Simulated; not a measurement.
# ZrTiN2 (R-3m): further runs, part 2 of 2

### 3 Relaxation of cell and atoms, PBEsol, target pressure 10 GPa, at which the enthalpy is minimised

input.yaml reads:

```yaml
crystal:
  lattice:
    - [1.5739121241, 0.9086985885, 5.1181518042]
    - [-1.5739121241, 0.9086985885, 5.1181518042]
    - [0.0, -1.8173971771, 5.1181518042]
  atoms:
    - { symbol: Zr, position: [0.5, 0.5, 0.5] }
    - { symbol: Ti, position: [0.0, 0.0, 0.0] }
    - { symbol: "N", position: [0.256326, 0.256326, 0.256326] }
    - { symbol: "N", position: [0.743674, 0.743674, 0.743674] }
hamiltonian:
  xc: pbesol
  pseudopotentials: { kind: paw }
kpoints:
  mp_grid: { grid: [10, 10, 10] }
scf:
  occupations: { method: fermi_dirac, width: 0.05 }
output:
  forces: true
  stress: true
  eigenvalues: true
relax:
  f_tol: 0.01
  max_steps: 40
  cell: { stress_tol: 0.05, p_target: 10.0 }
```

Potentials or basis: built-in PAW.

On the command line:

```bash
> dft run input.yaml --threads 2 --pin off --max-ram 5632MiB --backend cpu --events-out ev --progress --plain --runs-dir out
```

It took 34 s on 2 threads of Arm Neoverse V1, shared host; peak memory 0.43 GiB.

It converged, with:

```
Free energy                                            : -7366.9624 eV
Relaxed volume                                         : 10.20 Å³/atom
Relaxed cell                                           : a = 5.311 Å, b = 5.311 Å, c = 5.311 Å, α = 33.57°, β = 33.57°, γ = 33.57°
Space group after relaxing (to 0.05 Å)                 : R-3m (No. 166)
Energy change on relaxing (the enthalpy is what falls) : -4.1 meV/atom
Ionic steps                                            : 9
Pressure after relaxing                                : 10.0 GPa
Band gap on the k mesh                                 : none (metal or under the smearing width)
```

The path:
```csv
step,energy change (eV),largest force (eV/Å),volume (Å³)
1,0.0000,0.2016,43.92
2,0.0854,0.5702,39.77
3,-0.0344,0.0924,41.03
4,-0.0278,0.0652,40.90
5,-0.0240,0.0104,40.83
6,-0.0245,0.0001,40.84
7,-0.0184,0.0011,40.84
8,-0.0166,0.0004,40.80
9,-0.0165,0.0004,40.80
```

Final structure:
```
Zr Ti N
1.0
     1.53377    0.88553    5.00725
    -1.53377    0.88553    5.00725
     0.00000   -1.77105    5.00725
Zr Ti N
1 1 2
Cartesian
  0.0000 0.0000 7.5109
  0.0000 0.0000 0.0000
  0.0000 0.0000 3.8503
  0.0000 0.0000 11.1714
```

Levels at points of the mesh, in eV from the Fermi level:
```csv
k point,band 15,band 16,band 17,band 18,band 19,band 20
"(0.00, 0.00, 0.00)",-2.36,-2.29,-0.57,-0.55,-0.55,1.08
"(0.00, 0.00, -0.50)",-4.62,-4.55,-0.51,-0.40,1.85,2.07
"(0.00, -0.50, -0.50)",-3.55,-3.22,-3.12,1.74,1.98,2.59
"(-0.50, -0.50, -0.50)",-4.45,-4.45,0.40,0.40,0.60,0.83
```

Caveat: the plane-wave basis is chosen anew once the cell has moved, so the energies of steps on either side of that aren't comparable; the pressure holds a Pulay correction of +0.5 GPa for the finite cutoff; the PAW data sets come from PBE, with cores solved anew for the run's functional, which leaves a small shift of forces and pressure.

### 4 Relaxation of cell and atoms, PBEsol, target pressure 20 GPa, at which the enthalpy is minimised

Edit input.yaml of step 3 so:

```diff
@@ -21,2 +21,6 @@
   eigenvalues: true
+  write_density: true
+  write_potential: true
+  elf: true
+  volumetric_format: npy
 relax:
@@ -24,2 +28,2 @@
   max_steps: 40
-  cell: { stress_tol: 0.05, p_target: 10.0 }
+  cell: { stress_tol: 0.05, p_target: 20.0 }
```

On the command line:

```bash
> dft run input.yaml --threads 2 --pin off --max-ram 5632MiB --backend cpu --events-out ev --progress --plain --runs-dir out
```

It took 37 s on 2 threads of Arm Neoverse V1, shared host; peak memory 0.45 GiB.

The run converged. Its results:

- Free energy: -7366.8519 eV
- Relaxed volume: 9.90 Å³/atom
- Relaxed cell: a = 5.263 Å, b = 5.263 Å, c = 5.263 Å, α = 33.52°, β = 33.52°, γ = 33.52°
- Space group after relaxing (to 0.05 Å): R-3m (No. 166)
- Energy change on relaxing (the enthalpy is what falls): +23.5 meV/atom
- Ionic steps: 9
- Pressure after relaxing: 20.0 GPa
- Band gap on the k mesh: none (metal or under the smearing width)

The path:
| step | energy change (eV) | largest force (eV/Å) | volume (Å³) |
| --- | --- | --- | --- |
| 1 | 0.0000 | 0.2016 | 43.92 |
| 2 | 0.4436 | 0.9710 | 37.86 |
| 3 | 0.0409 | 0.1377 | 40.03 |
| 4 | 0.0722 | 0.1047 | 39.74 |
| 5 | 0.0845 | 0.0299 | 39.63 |
| 6 | 0.0824 | 0.0005 | 39.65 |
| 7 | 0.0899 | 0.0020 | 39.65 |
| 8 | 0.0939 | 0.0003 | 39.61 |
| 9 | 0.0939 | 0.0003 | 39.61 |

Final structure:
```
Zr Ti N
1.0
     1.51797    0.87640    4.96294
    -1.51797    0.87640    4.96294
     0.00000   -1.75280    4.96294
Zr Ti N
1 1 2
Direct
  0.50000 0.50000 0.50000
  0.00000 0.00000 0.00000
  0.25666 0.25666 0.25666
  0.74334 0.74334 0.74334
```

Levels at points of the mesh, in eV from the Fermi level:
```csv
k point,band 14,band 15,band 16,band 17,band 18,band 19,band 20,band 21
"(0.00, 0.00, 0.00)",-2.38,-2.38,-2.32,-0.61,-0.56,-0.56,1.13,1.13
"(0.00, 0.00, -0.50)",-4.94,-4.66,-4.65,-0.55,-0.40,1.94,2.18,4.22
"(0.00, -0.50, -0.50)",-5.11,-3.68,-3.24,-3.14,1.83,2.08,2.70,2.73
"(-0.50, -0.50, -0.50)",-4.89,-4.52,-4.52,0.42,0.42,0.66,0.83,1.50
```

Caveat: the plane-wave basis is chosen anew once the cell has moved, so the energies of steps on either side of that aren't comparable; the pressure holds a Pulay correction of +0.5 GPa for the finite cutoff; the PAW data sets come from PBE, with cores solved anew for the run's functional, which leaves a small shift of forces and pressure.

### 5 Relaxation of cell and atoms, PBEsol, target pressure 30 GPa, at which the enthalpy is minimised

Edit input.yaml of step 4 so:

```diff
@@ -21,6 +21,2 @@
   eigenvalues: true
-  write_density: true
-  write_potential: true
-  elf: true
-  volumetric_format: npy
 relax:
@@ -28,2 +24,2 @@
   max_steps: 40
-  cell: { stress_tol: 0.05, p_target: 20.0 }
+  cell: { stress_tol: 0.05, p_target: 30.0 }
```

On the command line:

```bash
> dft run input.yaml --threads 2 --pin off --max-ram 5632MiB --backend cpu --events-out ev --progress --plain --runs-dir out
```

It took 34 s on 2 threads of Arm Neoverse V1, shared host; peak memory 0.45 GiB.

The run converged. Its results:

| Property | Result |
| --- | --- |
| Free energy | -7366.6912 eV |
| Relaxed volume | 9.64 Å³/atom |
| Relaxed cell | a = 5.221 Å, b = 5.221 Å, c = 5.221 Å, α = 33.48°, β = 33.48°, γ = 33.48° |
| Space group after relaxing (to 0.05 Å) | R-3m (No. 166) |
| Energy change on relaxing (the enthalpy is what falls) | +63.7 meV/atom |
| Ionic steps | 9 |
| Pressure after relaxing | 30.0 GPa |
| Band gap on the k mesh | none (metal or under the smearing width) |

Step by step:
| step | energy change (eV) | largest force (eV/Å) | volume (Å³) |
| --- | --- | --- | --- |
| 1 | 0.0000 | 0.2016 | 43.92 |
| 2 | 0.4725 | 0.8758 | 37.70 |
| 3 | 0.1922 | 0.1987 | 38.90 |
| 4 | 0.2244 | 0.0996 | 38.70 |
| 5 | 0.2407 | 0.0078 | 38.61 |
| 6 | 0.2398 | 0.0002 | 38.61 |
| 7 | 0.2482 | 0.0021 | 38.61 |
| 8 | 0.2546 | 0.0001 | 38.58 |
| 9 | 0.2547 | 0.0001 | 38.58 |

Final structure:
```
Zr Ti N
1.0
     1.50394    0.86830    4.92390
    -1.50394    0.86830    4.92390
     0.00000   -1.73660    4.92390
Zr Ti N
1 1 2
Direct
  0.50000 0.50000 0.50000
  0.00000 0.00000 0.00000
  0.25694 0.25694 0.25694
  0.74306 0.74306 0.74306
```

Levels at points of the mesh, in eV from the Fermi level:
```csv
k point,band 14,band 15,band 16,band 17,band 18,band 19,band 20,band 21
"(0.00, 0.00, 0.00)",-2.40,-2.40,-2.34,-0.65,-0.57,-0.57,1.18,1.18
"(0.00, 0.00, -0.50)",-5.01,-4.74,-4.69,-0.59,-0.40,2.03,2.28,4.41
"(0.00, -0.50, -0.50)",-5.10,-3.81,-3.25,-3.14,1.91,2.17,2.80,2.85
"(-0.50, -0.50, -0.50)",-5.02,-4.58,-4.58,0.44,0.44,0.71,0.83,1.54
```

Caveat: the plane-wave basis is chosen anew once the cell has moved, so the energies of steps on either side of that aren't comparable; the pressure holds a Pulay correction of +0.5 GPa for the finite cutoff; the PAW data sets come from PBE, with cores solved anew for the run's functional, which leaves a small shift of forces and pressure.

### 6 Summary

```csv
cell,target pressure (GPa),gap on the mesh (eV),pressure (GPa)
relaxed to 5 GPa,5,none,5.0
relaxed to 10 GPa,10,none,10.0
relaxed to 20 GPa,20,none,20.0
relaxed to 30 GPa,30,none,30.0
```

Alike in all rows: task relaxation of cell and atoms; level PBEsol; potentials or basis built-in PAW; no spin polarisation; k mesh 10 × 10 × 10; cutoff (eV) 420; smearing fermi-dirac 0.05 eV.

Caveats: the plane-wave basis is chosen anew once the cell has moved, so the energies of steps on either side of that aren't comparable; the PAW data sets come from PBE, with cores solved anew for the run's functional, which leaves a small shift of forces and pressure.

Total energies depend on the potentials used, so only differences within one code and one set of settings carry meaning.
